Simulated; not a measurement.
The following input was run with an electronic-structure code.

```yaml
crystal:
  lattice:
    - [3.7071184, 0.0, 0.0]
    - [0.0, 3.8161684, 0.0]
    - [0.0, 0.0, 3.7071184]
  atoms:
    - { symbol: Mg, position: [0.0, -0.0165061898, 0.0] }
    - { symbol: Tl, position: [0.5, 0.5165061898, 0.5] }
basis:
  ecutwfc: 420
kpoints:
  mp_grid: { grid: [10, 10, 10] }
hamiltonian:
  xc: pbe
scf:
  occupations: { method: gaussian, width: 0.1 }
output:
  forces: true
  stress: true
  eigenvalues: true
```

Launched with
```bash
dft run input.yaml --threads 1 --pin off --max-ram 1331MiB --backend cpu --events-out ev --progress --plain --runs-dir out
```

Theory: DFT PBE, scalar-relativistic, plane waves, PAW.

Abridged output (iterations and final results):

```
SCF iter   1: F=—  HF=-13368.017408 eV  |F-HF|=—  |Δ(HF+E_count)|=         —  Δρ=1.47e-3  dr2=2.60e-3  ethr=1.77e-3  ⟨swp⟩=5.4  Hψ=9948  notcnv=0
SCF iter   2: F=—  HF=-13368.015929 eV  |F-HF|=—  |Δ(HF+E_count)|=   1.48e-3  Δρ=8.33e-4  dr2=9.45e-4  ethr=1.13e-5  ⟨swp⟩=2.7  Hψ=4111  notcnv=0
SCF iter   3: F=—  HF=-13368.015673 eV  |F-HF|=—  |Δ(HF+E_count)|=   2.56e-4  Δρ=3.88e-4  dr2=1.69e-4  ethr=4.11e-6  ⟨swp⟩=2.0  Hψ=2216  notcnv=0
SCF iter   4: F=—  HF=-13368.015605 eV  |F-HF|=—  |Δ(HF+E_count)|=   6.78e-5  Δρ=1.27e-4  dr2=1.49e-5  ethr=7.33e-7  ⟨swp⟩=2.0  Hψ=2267  notcnv=0
SCF iter   5: F=—  HF=-13368.015651 eV  |F-HF|=—  |Δ(HF+E_count)|=   4.59e-5  Δρ=3.92e-5  dr2=5.64e-7  ethr=6.48e-8  ⟨swp⟩=2.1  Hψ=2379  notcnv=0
SCF iter   6: F=-13368.015651 eV  HF=-13368.015651 eV  |F-HF|=6.65e-9  |Δ(HF+E_count)|=   1.04e-8  Δρ=4.86e-6  dr2=1.60e-8  ethr=4.35e-10  ⟨swp⟩=7.1  Hψ=9624  notcnv=0
SCF 1 converged in 6 iterations: F = -13368.015651 eV  dr2 = 1.60e-8
SCF converged after 6 iterations
Free energy (F): -13368.015651 eV
Harris-Foulkes:  -13368.015651 eV  (|F-HF|=6.65e-9)
Internal energy: -13368.011367 eV  (E = F + TS)
E sigma→0 (E₀):  -13368.013509 eV
Entropy (-TS):   -0.004283 eV (-2.142 meV/atom)
Fermi energy:    8.231828 eV
--- Per-component energies (eV) ---
  E_band       = -358.143571
  E_kinetic    = 408.412791
  E_local      = -2511.594166  (includes V_loc(G=0)·N_el)
  E_nonlocal   = 412.391534
  E_hartree    = 907.041355
  E_xc         = -258.926276
  E_vxc        = -178.653797  (∫ρ·V_xc dr)
  E_paw        = -10457.536439  (= ΣΔE_a)
  E_vpaw       = -302.783171  (= ΣTr[D̂ρ^β])
  E_aug_tail   = 0.000031  (compensation charges beyond the density's cutoff)
  E_ewald      = -1867.800197
  E_smearing   = -0.004283  (= −TS)
--- Forces (eV/Å), atoms counted from 1 ---
  atom   1  Mg     0.00000000     0.16682334     0.00000000
  atom   2  Tl     0.00000000    -0.16683206     0.00000000
--- Stress (GPa, compression-positive) ---
       -1.037820       0.000000       0.000000
        0.000000      -1.370629       0.000000
        0.000000       0.000000      -1.037820
  P = ⅓ Tr σ = -1.1488 GPa (-11.488 kbar)
--- Band table (eV; the first three rows and the last of 126) ---
  k-point 0: bands = ["-68.4713", "-35.2272", "-35.2241", "-35.2241", "-3.4040", "-3.3764", "-3.1211", "-3.1211", "-3.1087", "-0.8086", "10.2064", "10.7834", "10.7834", "10.9023", "13.2704", "13.4859"]
  k-point 1: bands = ["-68.4713", "-35.2272", "-35.2243", "-35.2240", "-3.3896", "-3.3636", "-3.1319", "-3.1201", "-3.1188", "-0.6985", "9.2135", "10.3344", "10.9090", "11.5675", "13.3989", "14.5825"]
  k-point 2: bands = ["-68.4713", "-35.2271", "-35.2250", "-35.2240", "-3.3766", "-3.3075", "-3.1602", "-3.1460", "-3.1170", "-0.3680", "7.4037", "10.7014", "11.2755", "11.9408", "13.5794", "16.7999"]
  k-point 125: bands = ["-68.4711", "-35.2285", "-35.2263", "-35.2263", "-3.3629", "-3.3452", "-3.3452", "-2.9685", "-2.9429", "4.4042", "8.0722", "8.0722", "8.2329", "10.0898", "10.1838", "10.1838"]
```

The calculation finished and met its thresholds.

Spin–orbit coupling is left out, which can shift energies with elements as heavy as these.

Time and hardware: the PBE single point behind this (2 atoms in its input) took 5.2 s (wall time) on one thread (processor not recorded). The program was a development build.
